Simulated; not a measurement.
Space group Fm-3m (No. 225). a = 6.544 Å, b = 6.544 Å, c = 6.544 Å, α = 90.00°, β = 90.00°, γ = 90.00°
```tsv
atom	site	symmetry	x	y	z
Li	4b	m-3m	0.5000	0.0000	0.0000
Li	8c	-43m	0.2500	0.7500	0.7500
Sb	4a	m-3m	0.0000	0.0000	0.0000
```

Equation of state of this Li₃Sb structure (not necessarily the ground state), with shape and atoms relaxed at each volume where symmetry leaves them free. Computed with an electronic-structure code, DFT r2SCAN, scalar-relativistic, plane waves, PAW.

Settings: cutoff 500 eV, Γ-centred mesh 8×8×8 on the computed 4-atom cell, Gaussian smearing of 0.02 eV; no spin polarisation.

```csv
V (Å³/atom),E − E(largest V) (meV/atom),P (GPa),gap on mesh (eV)
15.416,16.73,5.50,1.17
15.942,1.55,3.80,1.15
16.468,-8.47,2.34,1.13
16.993,-14.05,1.09,1.12
17.519,-15.79,0.00,1.11
18.044,-14.20,-0.94,1.09
18.570,-9.75,-1.76,1.08
19.271,0.00,-2.67,1.06
```

Q: Fit a third-order Birch–Murnaghan equation to E(V).

A: V0 = 17.52 Å³/atom, B0 = 34 GPa, B0' = 3.8.

Spin-orbit coupling is left out, which matters for the bands of heavy elements.

The gaps are read on the mesh, which can miss the band edges, so they can be too wide.

Wall-clock times with 4 atoms in the input, where recorded: r2SCAN single point (7 runs), 7.2 to 9.6 s each; r2SCAN cell relaxation, 22 s. They ran on one thread of Arm Neoverse V1. Each time covers all that its run computed. The hosts were shared, so the times are rough. The program was a development build.
